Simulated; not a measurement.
## CsGeI₃: energy along a strain

CsGeI₃, R3m, a = 8.358 Å, c = 10.610 Å (as given, not relaxed at this level: -1.4 GPa, forces to 0.06 eV/Å). The structure is a COD entry; whether it is the stable form wasn't checked. The program: LDA, PAW, 420 eV, Γ-centred 6×6×6 mesh on 5 atoms, Gaussian smearing 0.05 eV; no spin polarisation. Cell vectors (Å): 4.179 2.413 3.537; -4.179 2.413 3.537; 0.000 -4.826 3.537. The cell is strained by x per cent times the pattern (0 0 0 1 0 0) in the order xx yy zz yz xz xy (engineering shears), with fractional coordinates held. y is the free energy over the start, V0 = 42.793 Å³/atom.

```
x (%) y (meV/atom)
-4.00             ?
-3.00          1.34
-2.00          0.60
-1.00          0.15
 0.00          0.00
 1.00          0.15
 2.00          0.61
 3.00          1.39
 3.50          1.91
 4.00          2.50
```

Fit y = c1 x + c2 x² + c3 x³ to the other rows, get the stiffness along the pattern, and predict the missing energy.

Least squares on the rows shown. y = −0.002667 x + 0.1518 x² + 0.001304 x³. The clamped-ion stiffness p·C·p = 2 × 1.518 eV × 160.2 / 42.793 Å³ = 11.4 GPa, which is C44 in these axes (second derivative at the start, which stands under stress). At x = -4.00 the fit asked for gives 2.36 meV/atom. The run gave 2.37 meV/atom, so the fit is 0.01 meV/atom too low, a small miss on the scale of the series.

Time and hardware: 10 of the runs behind this (LDA single point; inputs of 5 atoms) needed 46 to 96 s of wall time each (median 69 s), on one thread of Arm Neoverse V1. Launch command: `dft run input.yaml --threads 1 --pin off --max-ram 2560MiB --backend cpu --events-out ev --progress --plain --runs-dir out`. The hosts were shared, so the times are rough. The program was a development build.
